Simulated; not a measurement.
# Structure relaxation of GePd

These are results of an electronic-structure code, DFT PBE, scalar-relativistic, plane waves, PAW, not measurements. Cutoff 420 eV, Γ-centred k mesh, Gaussian smearing, no spin polarisation in the final step.

The start is a database structure of GePd, space group Pnma (No. 62).

```
Ge Pd
1.0
     5.78200    0.00000    0.00000
     0.00000    3.48100    0.00000
     0.00000    0.00000    6.25900
Ge Pd
4 4
Direct
  0.81000 0.75000 0.57500
  0.19000 0.25000 0.42500
  0.69000 0.25000 0.07500
  0.31000 0.75000 0.92500
  0.99500 0.75000 0.16600
  0.00500 0.25000 0.83400
  0.50500 0.25000 0.66600
  0.49500 0.75000 0.33400
```

Steps on the 4×6×4 mesh (8 atoms). 5 of 5 steps are shown, and the free energy counts from the last. Trial steps that were taken back and renewals of the plane-wave basis can be among the rows.

| step | ΔF (meV/atom) | V (Å³/atom) | P (GPa) | largest force component (eV/Å) |
| --- | --- | --- | --- | --- |
| 1 | 111.2 | 15.75 | 10.43 | 2.429 |
| 2 | 8.5 | 16.76 | -0.95 | 0.309 |
| 3 | 2.6 | 16.62 | -0.23 | 0.179 |
| 4 | 0.3 | 16.54 | 0.14 | 0.014 |
| 5 | 0.0 | 16.54 | 0.13 | 0.014 |

A final relaxation ran on a 6×10×6 mesh. The relaxed crystal, Pnma (No. 62):

Space group Pnma (No. 62). a = 5.874 Å, b = 3.558 Å, c = 6.346 Å, α = 90.00°, β = 90.00°, γ = 90.00°
```json
{"atom": "Ge", "site": "4c", "symmetry": ".m.", "x": "0.8139", "y": "0.7500", "z": "0.5771"}
{"atom": "Pd", "site": "4c", "symmetry": ".m.", "x": "0.9966", "y": "0.7500", "z": "0.1904"}
```

* Volume per atom: 16.58 Å³
* Density: 8.97 g/cm³
* Energy over the elements: -0.46 eV/atom
* Gap on the 6×10×6 mesh: 0 eV (a metal)

The zero of energy is the elements' standard structures at the same level; no fitted shifts are applied.

The final run used a 6×10×6 mesh on its 8-atom cell and 0.10 eV smearing. For metals, differences of a few meV/atom aren't resolved.

A structure relaxed within its symmetry needn't be a true minimum.

Cost: 3 runs of about 7.6 core-minutes in all, on Intel Xeon Platinum 8259CL (Skylake/Cascade Lake) (shared hosts).